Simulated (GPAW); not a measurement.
# AlN (P6_3mc) in GPAW: further runs

Runs on AlN. Level: PBE. Tasks: equation of state.

Program: GPAW 26.7.0. These are calculated values, not measurements. Logs are shortened: lines on timing, memory, paths and dates and some standing lists are left out, and cuts for length are marked. The log counts tension as positive stress, the text compression.

## 1. The crystal as given

It takes space group P6_3mc (No. 186, hexagonal). Conventional cell: a = 3.113 Å, b = 3.113 Å, c = 4.981 Å, α = 90.00°, β = 90.00°, γ = 120.00°. Around Al (site symmetry 3m) lie 4 N at 1.89 Å. N (site symmetry 3m) is surrounded by 4 Al at 1.89 Å.

## 2. Equation of state, PBE

Contents of run.py:

```python
from ase.eos import EquationOfState
from ase.io import Trajectory, read
from ase.units import GPa
from gpaw import GPAW, PW, setup_paths

setup_paths.insert(0, '.')

atoms = read('AlN.xyz')

traj = Trajectory('eos.traj', 'w')
volumes, energies = [], []
for x in [0.94, 0.96, 0.98, 1.0, 1.02, 1.04, 1.06]:
    a = atoms.copy()
    a.set_cell(atoms.cell * x**(1 / 3), scale_atoms=True)
    calc = GPAW(mode=PW(800),
                xc='PBE',
                kpts={'size': (7, 7, 4), 'gamma': True},
                occupations={'name': 'fermi-dirac', 'width': 0.05},
                setups={'Al': 'jth', 'N': 'jth'},
                nbands=-10,
                convergence={'density': 1e-05, 'energy': 1e-05},
                maxiter=150,
                txt=f'eos-{x:.2f}.txt')
    a.calc = calc
    energies.append(a.get_potential_energy(force_consistent=True))
    volumes.append(a.get_volume())
    p = -a.get_stress()[:3].mean() / GPa
    calc.write(f'eos-{x:.2f}.gpw')
    traj.write(a)
    print(f'{x:.2f} {volumes[-1]:10.4f} A^3 {energies[-1]:14.6f} eV {p:9.3f} GPa', flush=True)

v0, e0, B = EquationOfState(volumes, energies, eos='birchmurnaghan').fit()
print(f'V0 = {v0:.4f} A^3, E0 = {e0:.6f} eV, B0 = {B / GPa:.2f} GPa')
```

Contents of AlN.xyz:

```xyz
4
Lattice="3.1130000000 0.0000000000 0.0000000000 -1.5565000000 2.6959370820 0.0000000000 0.0000000000 0.0000000000 4.9810000000" Properties=species:S:1:pos:R:3 pbc="T T T"
Al     1.5565000002      0.8986456939      2.4905000000
Al    -0.0000000002      1.7972913881      0.0000000000
N      1.5565000002      0.8986456939      4.3832800000
N     -0.0000000002      1.7972913881      1.8927800000
```

Potentials or basis: JTH PAW 2.0, PBE, pw.

The run is started by

```
> OMP_NUM_THREADS=1 python run.py
```

The program printed:

```text
__  _  _
 | _ |_)|_||  |
 |__||  | ||/\| - 26.7.0

Input parameters:
  mode=PW(ecut=800.0),
  convergence={'density': 1e-05, 'energy': 1e-05},
  kpts=MonkhorstPack(size=(7, 7, 4), gamma=True),
  maxiter=150,
  nbands=-10,
  occupations=Occupations(name='fermi-dirac', width=0.05),
  setups={'Al': 'jth', 'N': 'jth'},
  xc=XC(name='PBE')

Diagonalizing LCAO Hamiltonian
Converting LCAO to pw mode

           N

           Al
        N

        Al

Atoms  # Å, Bohr magnetons
|   | symbol |         x |        y |        z |    initial magnetic moments |
|---|--------|-----------|----------|----------|-----------------------------|
| 0 |     Al |  1.524726 | 0.880301 | 2.439659 | ( 0.0000,  0.0000,  0.0000) |
| 1 |     Al | -0.000000 | 1.760602 | 0.000000 | ( 0.0000,  0.0000,  0.0000) |
| 2 |      N |  1.524726 | 0.880301 | 4.293800 | ( 0.0000,  0.0000,  0.0000) |
| 3 |      N | -0.000000 | 1.760602 | 1.854141 | ( 0.0000,  0.0000,  0.0000) |

Unit cell  # Å
| periodic |         x |        y |        z |  lengths |     angles |
|----------|-----------|----------|----------|----------|------------|
|      yes |  3.049452 | 0.000000 | 0.000000 | 3.049452 |  90.000000 |
|      yes | -1.524726 | 2.640903 | 0.000000 | 3.049452 |  90.000000 |
|      yes |  0.000000 | 0.000000 | 4.879318 | 4.879318 | 120.000000 |

Number of symmetries: 6
Symmetry operations  # r_c * U_cc + t_c -> r_c
|   | kind |            matrix            |
|---|------|------------------------------|
| 0 |  σ   |  1, 1, 0,  0,-1, 0,  0, 0, 1 |
| 1 |  E   |  1, 0, 0,  0, 1, 0,  0, 0, 1 |
| 2 |  C3  |  0, 1, 0, -1,-1, 0,  0, 0, 1 |
| 3 |  σ   |  0,-1, 0, -1, 0, 0,  0, 0, 1 |
| 4 |  σ   | -1, 0, 0,  1, 1, 0,  0, 0, 1 |
| 5 |  C3  | -1,-1, 0,  1, 0, 0,  0, 0, 1 |

BZ-sampling:
  Number of BZ points: 196
  Number of IBZ points: 28

  Monkhorst-Pack size: [7, 7, 4]
  Monkhorst-Pack shift: [0.0, 0.0, 0.125]

K-points  # in reciprocal-cell coordinates
|     |                                coordinates |     weight |
|-----|--------------------------------------------|------------|
|   0 | (  0.00000000,   0.00000000,   0.00000000) | 0.00510204 |
|   1 | (  0.00000000,   0.00000000,   0.25000000) | 0.01020408 |
|   2 | (  0.00000000,   0.00000000,   0.50000000) | 0.00510204 |
|   3 | (  0.14285714,   0.00000000,  -0.25000000) | 0.03061224 |
|   4 | (  0.14285714,   0.00000000,   0.00000000) | 0.03061224 |
|   5 | (  0.14285714,   0.00000000,   0.25000000) | 0.03061224 |
|   6 | (  0.14285714,   0.00000000,   0.50000000) | 0.03061224 |
|   7 | (  0.28571429,  -0.14285714,   0.00000000) | 0.03061224 |
|   8 | (  0.28571429,  -0.14285714,   0.25000000) | 0.06122449 |
|   9 | (  0.28571429,  -0.14285714,   0.50000000) | 0.03061224 |
| ... |                                            |            |
|  27 | (  0.42857143,   0.42857143,   0.50000000) | 0.03061224 |

Plane wave coefficients: 2028
Cutoff: 800.0 eV

Spin-components: 1 (collinear spins)
Bands:           18
Projectors:      16
Spin-degeneracy: 2
Datatype:        complex128

Parallelization:
  kpt:    1
  domain: 1
  band:   1

Density:
  Valence electrons: 16.0
  Components: 1
  Grid points: [20 20 32]
  Charge: 0.0  # |e|

Potential:
  Grid points: [20 20 32]

species:
  Al:
    name:    Aluminium
    Z:       13.0
    valence: 3
    core:    10
    charge:  0.0  # [|e|]
    compensation charges:
      type: sinc
      rc: 0.85  # [Å]
      lmax: 2
    cutoffs:
      filter: 1.01  # [Å]
      core: 2.44  # [Å]
    projectors
    | kind |    occ | energy [eV] | rcut [Å] |
    |------|--------|-------------|----------|
    |   3s |  2.000 |      -7.753 |    1.007 |
    |    s |        |      40.817 |    1.007 |
    |   3p |  1.000 |      -2.712 |    1.007 |
    |    p |        |      54.423 |    1.007 |

    Using partial waves for Al as LCAO basis

  N:
    name:    Nitrogen
    Z:       7.0
    valence: 5
    core:    2
    charge:  0.0  # [|e|]
    compensation charges:
      type: sinc
      rc: 0.53  # [Å]
      lmax: 2
    cutoffs:
      filter: 0.64  # [Å]
      core: 0.98  # [Å]
    projectors
    | kind |    occ | energy [eV] | rcut [Å] |
    |------|--------|-------------|----------|
    |   2s |  2.000 |     -18.583 |    0.585 |
    |    s |        |      27.211 |    0.585 |
    |   2p |  3.000 |      -7.090 |    0.638 |
    |    p |        |      29.933 |    0.585 |

    Using partial waves for N as LCAO basis

Reference energy: -16171.058783  # eV

eigensolver:
  PPCG
  Converge bands: occupied
  niter=2

density mixing:
  MSR1-Mixer
  Pratt-step length: 0.05
  Maximum mixing coefficient: 0.75
  Old densities: 10
  SVD Regularization: 0.005
  Good broyden scale: 1.0
  Trust region scale: 1.0
  Backstep threshold: 4.0
  History deletion threshold: 6.0
  Fourier metric: weight=20.0, sigma=0.015

occupation numbers:
  Fermi-Dirac:
    width: 0.0500  # eV

poisson solver:
  ecut: 6400.0  # eV

xc functional:
  name: PBE with 2 nearest neighbor stencil

convergence criteria:
- Maximum integral of absolute [dens]ity change: 1e-05 electrons / valence electron
- Maximum [total energy] change in last 3 cyles: 1e-05 eV / valence electron
- Maximum integral of absolute [eigenst]ate change: 4e-08 eV^2 / valence electron
maximum number of iterations: 150

SCF iterations
|iter     | |      energy | eigst |  dens |
|---------|-|-------------|-------|-------|
|iter:   1| |  -33.862908 | +0.13 |       |
|iter:   2| |  -32.804305 | -1.61 | -0.56 |
|iter:   3| |  -29.545196 | -0.53 | -0.61 |
|iter:   4| |  -29.549180 | -2.68 | -1.25 |
|iter:   5| |  -29.554129 | -3.30 | -1.56 |
|iter:   6| |  -29.554226 | -5.26 | -2.77 |
|iter:   7| |  -29.554242c| -6.31 | -3.19 |
|iter:   8| |  -29.554242c| -7.66c| -4.36 |
|iter:   9| |  -29.554242c| -7.73c| -4.64 |
|iter:  10| |  -29.554242c| -8.22c| -5.03c|

Converged in 10 steps
Energy contributions relative to reference atoms: (reference = -16171.058783)

Energy contributions:
  Kinetic:          43.989916
  Coulomb:         -36.321261
  Zero:             -0.434854
  External:          0.000000
  Xc:              -36.788043
  Entropy:          -0.000000
  Spinorbit:         0.000000
  ----------------------------
  Free energy:     -29.554242
  Extrapolated:    -29.554242

dipole moment: (0.000035, 0.000061, -7.297080)  # |e|*Ang

Fermi level: 7.367
Eigenvalues  # (at kpt = [0.000, 0.000, 0.000])
| band index |      eig [eV] | occ [0-2] |
|------------|---------------|-----------|
|          0 |        -9.147 |     2.000 |
|          1 |        -6.799 |     2.000 |
|          2 |         0.136 |     2.000 |
|          3 |         5.547 |     2.000 |
|          4 |         5.547 |     2.000 |
|          5 |         6.216 |     2.000 |
[... 8 lines left out ...]
|         14 |        20.145 |     0.000 |
|         15 |        20.149 |     0.000 |
|        ... |               |           |
|         17 |        21.659 |     0.000 |

Gap: 4.757 eV
Transition (v -> c):
  (s=0, k=0, n=7, [0.00, 0.00, 0.00]) -> (s=0, k=0, n=8, [0.00, 0.00, 0.00])
No difference between direct/indirect transitions

Stress tensor  # eV/Ang^3
|         x |         y |         z |
|-----------|-----------|-----------|
| -0.113133 |  0.000000 |  0.000000 |
|  0.000000 | -0.113133 | -0.000000 |
|  0.000000 | -0.000000 | -0.120715 |

# Writing to eos-0.94.gpw (mode='')
```

stdout:

```text
0.94    39.2946 A^3     -29.554242 eV    18.531 GPa
0.96    40.1307 A^3     -29.638328 eV    13.140 GPa
0.98    40.9667 A^3     -29.695768 eV     8.260 GPa
1.00    41.8028 A^3     -29.728039 eV     3.830 GPa
1.02    42.6389 A^3     -29.738994 eV    -0.198 GPa
1.04    43.4749 A^3     -29.730567 eV    -3.870 GPa
1.06    44.3110 A^3     -29.702875 eV    -7.182 GPa
V0 = 42.6628 A^3, E0 = -29.739206 eV, B0 = 194.04 GPa
```

eos-0.98.txt:

```text
SCF iterations
|iter     | |      energy | eigst |  dens |
|---------|-|-------------|-------|-------|
|iter:   1| |  -33.833250 | +0.11 |       |
|iter:   2| |  -32.798577 | -1.61 | -0.56 |
|iter:   3| |  -29.686610 | -0.55 | -0.61 |
|iter:   4| |  -29.690622 | -2.69 | -1.24 |
|iter:   5| |  -29.695652 | -3.27 | -1.55 |
|iter:   6| |  -29.695749 | -5.24 | -2.76 |
[... 43 lines left out ...]
|         17 |        20.949 |     0.000 |

Gap: 4.384 eV
Transition (v -> c):
  (s=0, k=0, n=7, [0.00, 0.00, 0.00]) -> (s=0, k=0, n=8, [0.00, 0.00, 0.00])
No difference between direct/indirect transitions

Stress tensor  # eV/Ang^3
|         x |         y |         z |
|-----------|-----------|-----------|
| -0.048373 |  0.000000 |  0.000000 |
|  0.000000 | -0.048373 |  0.000000 |
|  0.000000 | -0.000000 | -0.057916 |

# Writing to eos-0.98.gpw (mode='')
```

Wall time 2.4 min (1 thread of Arm Neoverse V1, shared host); peak memory 0.26 GiB.

Results:

| Quantity | Value |
| --- | --- |
| Equilibrium volume | 10.67 Å³/atom |
| Bulk modulus at fixed shape and positions | 194 GPa |
| Pressure derivative of the bulk modulus | 4.1 (rough: it moves with the points fitted) |

Energy against volume, from the lowest point:
```csv
volume (Å³/atom),energy (meV/atom)
9.824,46.19
10.033,25.17
10.242,10.81
10.451,2.74
10.660,0.00
10.869,2.11
11.078,9.03
```

Caveat: the program truncates these outside data sets; the cell was scaled at fixed shape and fractional positions, which overstates the stiffness of a crystal with free parameters, most of all of layers and chains.

## 3. Equation of state, PBE

Contents of run.py:

```python
from ase.eos import EquationOfState
from ase.io import Trajectory, read
from ase.units import GPa
from gpaw import GPAW

atoms = read('POSCAR')

traj = Trajectory('eos.traj', 'w')
volumes, energies = [], []
for x in [0.94, 0.96, 0.98, 1.0, 1.02, 1.04, 1.06]:
    a = atoms.copy()
    a.set_cell(atoms.cell * x**(1 / 3), scale_atoms=True)
    calc = GPAW(mode='lcao',
                h=0.18,
                basis='sz(dzp)',
                xc='PBE',
                kpts={'size': (7, 7, 4), 'gamma': True},
                occupations={'name': 'fermi-dirac', 'width': 0.05},
                convergence={'density': 1e-05, 'energy': 1e-05},
                maxiter=150,
                txt=f'eos-{x:.2f}.txt')
    a.calc = calc
    energies.append(a.get_potential_energy(force_consistent=True))
    volumes.append(a.get_volume())
    calc.write(f'eos-{x:.2f}.gpw')
    traj.write(a)
    print(f'{x:.2f} {volumes[-1]:10.4f} A^3 {energies[-1]:14.6f} eV', flush=True)

v0, e0, B = EquationOfState(volumes, energies, eos='birchmurnaghan').fit()
print(f'V0 = {v0:.4f} A^3, E0 = {e0:.6f} eV, B0 = {B / GPa:.2f} GPa')
```

Contents of POSCAR:

```
AlN
1.0
    3.1130000000      0.0000000000      0.0000000000
   -1.5565000000      2.6959370820      0.0000000000
    0.0000000000      0.0000000000      4.9810000000
Al N
2 2
Direct
    0.6666666667      0.3333333333      0.5000000000
    0.3333333333      0.6666666667      0.0000000000
    0.6666666667      0.3333333333      0.8800000000
    0.3333333333      0.6666666667      0.3800000000
```

Potentials or basis: GPAW PAW data sets (gpaw-data 1.2.1), lcao:sz(dzp).

The run is started by

```
> OMP_NUM_THREADS=1 python run.py
```

Wall time 2.7 min (1 thread of Arm Neoverse V2, shared host); peak memory 0.2 GiB.

These settings aren't checked as converged: the numbers below hold their error.

Results:

```yaml
Equilibrium_volume: "11.27 Å³/atom (rough: see the caveat)"
Bulk_modulus_at_fixed_shape_and_positions: 174 GPa (rough)
```

Caveat: the minimum lies near or beyond the end of the volumes run; the cell was scaled at fixed shape and fractional positions, which overstates the stiffness of a crystal with free parameters, most of all of layers and chains; the basis of atomic orbitals isn't converged, which shifts pressures, moduli and gaps.
